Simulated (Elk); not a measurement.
The system is AgCl (Chlorargyrite).

```
CELL_PARAMETERS angstrom
0.00000 2.73500 2.73500
2.73500 0.00000 2.73500
2.73500 2.73500 0.00000
ATOMIC_POSITIONS crystal
Ag 0.00000 0.00000 0.00000
Cl 0.50000 0.50000 0.50000
```

Program: Elk 11.2.3 (patched build). Alike in all runs: cell as given; k mesh 8 × 8 × 8; smearing fermi-dirac 0.05 eV.

**Question.** Order these runs on this cell by their band gap on the k mesh, lowest first.
A. level TB-mBJ; potentials or basis APW+lo; spin SOC, no magnetisation; tasks [0, 21, 33, 43, 53]; gmaxvr 14; lmaxapw 9; rgkmax 8
B. level PBE; potentials or basis APW+lo; spin off; tasks [0]; gmaxvr 14; lmaxapw 9; rgkmax 8
C. level PBEsol; potentials or basis APW+lo converged; spin off; tasks [0, 33, 43, 53]; gmaxvr 20; lmaxapw 10; nxlo 2; lorbcnd yes; rgkmax 10

**Answer.** C (0.73 eV), B (0.90 eV), A (2.92 eV).

Caveats: this is a model potential without an energy functional, so only levels have meaning (some runs); spin-orbit coupling enters by a second variation, which tends to give splittings of heavy p shells too low and no reliable volumes (some runs).

A k mesh can miss the band edges.

Not every run made on this cell is shown here.

Wall-clock times with 2 atoms in the input: PBE single point, 6.6 s on 4 threads of Arm Neoverse V2; PBEsol single point, 28 s on 4 threads of AMD EPYC 7R43 (Zen 3); TB-mBJ band structure with spin-orbit coupling, 12 min on 4 threads of Arm Neoverse V1. Launch command: `OMP_NUM_THREADS=4 elk`. This isn't a like-for-like benchmark. The hosts were shared with other jobs, which can slow a run.
